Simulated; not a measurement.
The system is SbAs.

```
CELL_PARAMETERS angstrom
2.03271 1.17359 3.71659
-2.03271 1.17359 3.71659
0.00000 -2.34718 3.71659
ATOMIC_POSITIONS crystal
Sb 0.77090 0.77090 0.77090
As 0.22910 0.22910 0.22910
```

The cell is a database's computed one.

* Program: an electronic-structure code
* Task: relaxation of cell and atoms
* Functional: HSE03
* Potentials or basis: built-in PAW
* Cutoff: 420 eV (not typed: the program's choice for these potentials)
* k mesh: 4 × 4 × 4
* Occupations: fermi-dirac, width 0.05 eV
* Spin: no spin polarisation

At the start: volume 26.60 Å³/atom.

Task: How do energy, volume and symmetry change on relaxing?

Result: It ends after 5 steps and the volume is 26.01 Å³/atom (-2.2 %); space group R3m (No. 160, to 0.05 Å).

The path:
| step | energy change (eV) | largest force (eV/Å) | volume (Å³) |
| --- | --- | --- | --- |
| 1 | 0.0000 | 0.3125 | 53.20 |
| 2 | -0.0143 | 0.0036 | 52.61 |
| 3 | -0.0178 | 0.0257 | 52.00 |
| 4 | -0.0179 | 0.0058 | 52.02 |
| 5 | -0.0176 | 0.0058 | 52.02 |

Final structure:
```xyz
2
Lattice="2.0478 1.1823 3.5811 -2.0478 1.1823 3.5811 0.0000 -2.3646 3.5811" Properties=species:S:1:pos:R:3 pbc="T T T"
Sb    0.0000    0.0000    8.2913
As    0.0000    0.0000    2.4520
```

Caveat: the k mesh is coarse (spacing up to 0.47 Å⁻¹), so the values aren't converged, least of all with exact exchange; the plane-wave basis is chosen anew once the cell has moved, so the energies of steps on either side of that aren't comparable; the PAW data sets come from PBE, with cores solved anew for the run's functional, which leaves a small shift of forces and pressure.

Run time: the HSE03 cell relaxation behind this (2 atoms in its input) took 3.2 min of wall time on 2 threads of Intel Xeon at 2.5 GHz (Skylake/Cascade Lake), with a peak memory of 0.91 GiB. Launch command: `dft run input.yaml --threads 2 --pin off --max-ram 5632MiB --backend cpu --events-out ev --progress --plain --runs-dir out`. The host was shared, and the program was a development build.
